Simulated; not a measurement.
# VCl2O: a single-point run

Wanted: a converged single-point run for VCl2O, and a check of what comes out. The structure is shown as the input types it.

Computed with an electronic-structure code (DFT, PBE, PAW with the program's default frozen-core files, scalar-relativistic, unless a step's input says otherwise).

## 1. The system as given

It takes space group Immm (No. 71, orthorhombic). The conventional cell has a = 3.332 Å, b = 3.450 Å, c = 12.399 Å, α = 90.00°, β = 90.00°, γ = 90.00°. V (site symmetry mmm) is surrounded by 2 O at 1.73 Å and 4 Cl at 2.29 Å. Around Cl (site symmetry mm2) lie 2 V at 2.29 Å. Around O (site symmetry mmm) lie 2 V at 1.73 Å.

As a file:

```xyz
4
Lattice="-1.6662 1.7251 6.1994 1.6662 -1.7251 6.1994 1.6662 1.7251 -6.1994" Properties=species:S:1:pos:R:3 pbc="T T T"
V     0.0000    1.7251    0.0000
Cl    0.0000    0.0000    7.7764
Cl    0.0000    0.0000    4.6225
O     0.0000    0.0000    0.0000
```

## 2. Input and run

input.yaml reads:

```yaml
crystal:
  lattice:
    - [-1.6661917822, 1.7250512414, 6.1994433944]
    - [1.6661917822, -1.7250512414, 6.1994433944]
    - [1.6661917822, 1.7250512414, -6.1994433944]
  atoms:
    - { symbol: V, position: [0.5, 0.0, 0.5], spin: 2.0 }
    - { symbol: Cl, position: [0.627182, 0.627182, 0.0] }
    - { symbol: Cl, position: [0.372818, 0.372818, 0.0] }
    - { symbol: O, position: [0.0, 0.0, 0.0] }
magnetization:
  spin_polarized: true
kpoints:
  mp_grid: { grid: [8, 8, 8] }
scf:
  occupations: { method: fermi_dirac, width: 0.05 }
  lower_state_search: "off"
  max_iter: 1
hamiltonian:
  xc: pbe
  pseudopotentials: { kind: paw }
output:
  forces: true
  stress: true
  eigenvalues: true
  populations: true
```

Run with:

```
> dft run input.yaml --threads 2 --pin off --max-ram 6144MiB --backend cpu --events-out ev --progress --plain --runs-dir out
```

Standard output:

```text
basis.fft_grid_basis auto: the FFT boxes are laid along the combinations [[1, 0, 1], [0, 1, 1], [0, 0, 1]] of the cell's own vectors, 3.450, 3.332 and 6.647 Å long. The dense box has 24×24×45 points. Along the cell's own vectors, as sized, it would have 45×45×45, 3.52 times as many. Of the 8 symmetry operations that the crystal satisfies within crystal.symmetry.tolerance (time reversal apart; of a slab, those that keep its plane) the dense box along the cell's own vectors carries 8, and the one as laid loses 6 of those. basis.fft_grid_basis: typed keeps the cell's own vectors: state it where this run's energies or levels are differenced outside the engine with another run's, or held beside a run that keeps those vectors.
Engine: dft
Pseudopotentials: kind: paw
Pseudopotential: V, paw, valence charge 13, recommended cutoff 420 eV (normal)
Pseudopotential: Cl, paw, valence charge 7, recommended cutoff 420 eV (normal)
Pseudopotential: O, paw, valence charge 6, recommended cutoff 420 eV (normal)
Functional definition: PBE
  parameter kappa = 0.804
  parameter beta = 0.06672455060314922
  exchange = pbe_x(kappa = kappa, mu = beta*pi^2/3)
  correlation = pbe_c(beta = beta)
Crystal: 4 atoms, lattice volume = 71.275 Å³
Basis set: ecut = 420 eV, 1397 PW (Γ), FFT grids on a1+a3, a2+a3, a3, exchange–correlation on 48×48×90 points (8 copies of the dense FFT grid, shifted against one another)
Bands: 22, of which v1, the nominal top of the filled ones, is band 17 counted from 1 (16 counted from 0)
Symmetry: 8 space group operations
Space group: Immm (ITA 71), of the structure as read, at distance tolerance 4.1e-5 Å
Magnetic group: BNS 71.533 (UNI 631), of the structure as read, at distance tolerance 4.1e-5 Å
k-points: 95 of 512
Non-local potential: V, projectors of the file, l = 0: 3, l = 1: 2, l = 2: 3, l = 3: 1
Non-local potential: Cl, projectors of the file, l = 0: 2, l = 1: 2, l = 2: 2
Non-local potential: O, projectors of the file, l = 0: 2, l = 1: 2, l = 2: 1
PAW form: soft (Blöchl's): semilocal exchange-correlation on the pseudo side does not see the compensation charge
PAW one-centre angular grid: V, 590 points (default); XC on 64 Gauss nodes
PAW one-centre angular grid: Cl, 110 points (default); XC on 64 Gauss nodes
PAW one-centre angular grid: O, 110 points (default); XC on 64 Gauss nodes
Initial density: superposition of atomic densities (chi_scale 0.1, normalization cell, long waves kept (reshape's long-wave potential 0.09 eV rms))
Starting moments: Σ|m| = 2 μB on 1 of 4 sites
Initial wavefunctions: pseudopotential atomic-orbital guess
Functional: x = pbe(κ = 0.804, μ = 0.2195149727645171), c = pbe(β = 0.06672455060314922)
SCF iter   1: F=—  HF=-5643.614234 eV  |F-HF|=—  |Δ(HF+E_count)|=         —  Δρ=6.78e-2 (↑3.70e-2 ↓6.78e-2)  dr2=1.39e1  dr2_m=5.00e-1  M=1.017 μB ∫|m|=1.733 μB  β_m=0.30  ethr=3.10e-3  ⟨swp⟩=5.1  Hψ=43363  notcnv=0
preconditioner: auto → Kerker (q_TF=auto, 2.400 Å⁻¹)  [metal: Δε(μ)=0.006 eV  Ē_g=9.672 eV  σ=0.050 eV  W_gap=0.03  n_scr=16 (ndim 8)  ℏωp=22.0 eV  f_vac=0.085  D(μ)=1.88/eV (n_scr^D=12)]
spin=Collinear: Kerker preconditioning applied to the charge; magnetization (m = ρ↑ − ρ↓) channel mixes plain (no charge-response kernel on spin).
Error: did not converge after 1 iterations: dr2 = 1.39e1 (threshold 1.00e-7), under the density mixer `msr1`, which `scf.mixing.algorithm: auto` chose by the deck's other keys (type `scf.mixing.algorithm: msr1` to keep it); raise `scf.max_iter`, which need not help a stalled SCF, or adjust the mixing (`scf.mixing`) or, under a smearing, its width (`scf.occupations.width`, in either direction: another width is another result); this SCF holds its density and magnetisation to the symmetry operations that it keeps, and cannot end on a state that breaks one of them: if the state sought breaks one, re-run with `crystal.symmetry.detect: false`, without `crystal.symmetry.time_reversal: true`, on a non-collinear deck whose state breaks time reversal, with `crystal.symmetry.time_reversal: false` beside it (there exact exchange or a DFT+U term alone can polarise the run; a magnetic state wants starting moments), where the deck allows it (that run may end on another state, and need not converge either); this run sums exchange and correlation on more points than the dense box has (`basis.xc_grid`), where a deck that converges on the dense box may not converge: try another level (where the key is left out runs that use forces, runs that use the stress, dielectric runs by a finite field, finite-displacement phonons, runs of phonons.displacement_patterns under a GGA or a meta-GGA, phonons by method: dfpt, dielectric runs by the response, runs on support functions, runs on PAW files under a meta-GGA or a hybrid on one, runs at kind: all_electron or under a hybrid on a GGA, runs under a text's formulas of a gradient, and runs on PAW files that evaluate rPW86 or Becke's exchange or LYP's correlation can take a finer level, which can go by the root key accuracy; a number is taken as typed), or, where it is served, `1`, the dense box, on which forces and the stress change with where the atoms sit on the grid; a lower level also moves a field's Born charges, by the response (dielectric, § Limitations, in the input reference) or by a finite field; under a meta-GGA, try another mixer (`scf.mixing.algorithm: anderson` or `broyden`); mind that the stability of the state on which such a run converges can go unchecked at the default of `scf.lower_state_search`; see `basis.xc_grid`, Limitations — the other mixer that `auto` picks from is left to try (`scf.mixing.algorithm: broyden`); it can need more iterations, either can converge an SCF that the other leaves open, and the two can end on different states; the input reference at `scf.mixing.algorithm` says more, and from which start to try it
```

It took 3.6 s on 2 threads of Arm Neoverse V1, shared host; peak memory 0.45 GiB.

## 3. Reading the log

After 1 cycle the loop was ended unconverged. The density residual dr2 stood at 13.9 eV (threshold 1.0e-7). Its last energy is not a result.

Look at the input: scf.max_iter is 1. The limit on iterations ended the loop before it was done.

Fix: delete scf.max_iter (the default then holds).

## 4. Second try

input.yaml: that of step 2 with these lines changed.

```diff
@@ -17,3 +17,2 @@
   lower_state_search: "off"
-  max_iter: 1
 hamiltonian:
```

Run with:

```
> dft run input.yaml --threads 2 --pin off --max-ram 6144MiB --backend cpu --events-out ev --progress --plain --runs-dir out
```

Excerpt of the output:

```text
[...]
Basis set: ecut = 420 eV, 1397 PW (Γ), FFT grids on a1+a3, a2+a3, a3, exchange–correlation on 48×48×90 points (8 copies of the dense FFT grid, shifted against one another)
[...]
Magnetic group: BNS 71.533 (UNI 631), of the structure as read, at distance tolerance 4.1e-5 Å
k-points: 95 of 512
[...]
SCF iter   1: F=—  HF=-5643.613444 eV  |F-HF|=—  |Δ(HF+E_count)|=         —  Δρ=6.77e-2 (↑3.69e-2 ↓6.77e-2)  dr2=1.39e1  dr2_m=5.00e-1  M=1.017 μB ∫|m|=1.734 μB  β_m=0.30  ethr=3.10e-3  ⟨swp⟩=6.1  Hψ=19417  notcnv=0
preconditioner: auto → Kerker (q_TF=auto, 2.400 Å⁻¹)  [metal: Δε(μ)=0.006 eV  Ē_g=9.672 eV  σ=0.050 eV  W_gap=0.03  n_scr=16 (ndim 8)  ℏωp=22.0 eV  f_vac=0.085  D(μ)=1.88/eV (n_scr^D=12)]
[...]
SCF iter   2: F=—  HF=-5642.583285 eV  |F-HF|=—  |Δ(HF+E_count)|=    1.03e0  Δρ=3.95e-2 (↑3.95e-2 ↓2.94e-2)  dr2=1.95e0  dr2_m=5.15e-1  M=1.000 μB ∫|m|=1.365 μB  β_m=0.30  ethr=3.10e-3  ⟨swp⟩=3.0  Hψ=9896  notcnv=0  defer=89
[...]
SCF iter  15: F=-5642.328663 eV  HF=-5642.328663 eV  |F-HF|=2.77e-9  |Δ(HF+E_count)|=   4.58e-8  Δρ=2.69e-6 (↑2.69e-6 ↓2.38e-6)  dr2=1.33e-8  dr2_m=8.95e-10  M=0.999 μB ∫|m|=1.223 μB  β_m=0.97  ethr=3.03e-10  ⟨swp⟩=6.0  Hψ=16643  notcnv=0
SCF iter  16: F=-5642.328663 eV  HF=-5642.328663 eV  |F-HF|=6.78e-10  |Δ(HF+E_count)|=   6.45e-9  Δρ=9.42e-7 (↑9.42e-7 ↓8.38e-7)  dr2=2.56e-9  dr2_m=1.93e-11  M=0.999 μB ∫|m|=1.223 μB  ethr=4.03e-11  ⟨swp⟩=1.8  Hψ=12565  notcnv=0
[...]
SCF converged after 16 iterations
[...]
Magnetization: 0.9992 μB (16.9996 up, 16.0004 down)
[...]
Free energy (F): -5642.328663 eV
[...]
E sigma→0 (E₀):  -5642.321838 eV
[...]
Fermi energy:    5.908275 eV
[...]
  P = ⅓ Tr σ = 15.5264 GPa (155.264 kbar)
[...]
```

Run time: 16 s. Hardware: 2 threads of Arm Neoverse V1, shared host; peak memory 0.5 GiB.

Residuals of both tries. The quantity is the density residual dr2, in eV.

```
cycle  first try  second try
    1       13.9        13.9
    2          -        1.95
    4          -       0.306
    5          -      0.0685
    6          -      0.0287
    8          -     0.00621
    9          -      0.0182
   11          -      4.1e-4
   12          -      1.1e-4
   13          -      6.2e-6
   15          -      1.3e-8
   16          -      2.6e-9
```

## 5. Summary of results

| quantity | value |
| --- | --- |
| first try | not converged, 1 SCF cycle |
| cause | too low a cap on iterations |
| second try | converged, 16 SCF cycles |
| energy (zero set by the potentials) | -5642.3287 eV |
| pressure | 15.53 GPa |
| absolute moment | 1.22 μB |
| largest force | 1.487 eV/Å |

**Reading.** The mended input goes through in 16 SCF cycles. The largest force in the second run is 1.487 eV/Å, so the atoms are not at their relaxed places. The structure is not at rest: the sound run finds 16 GPa, so these are no properties of the relaxed crystal. 
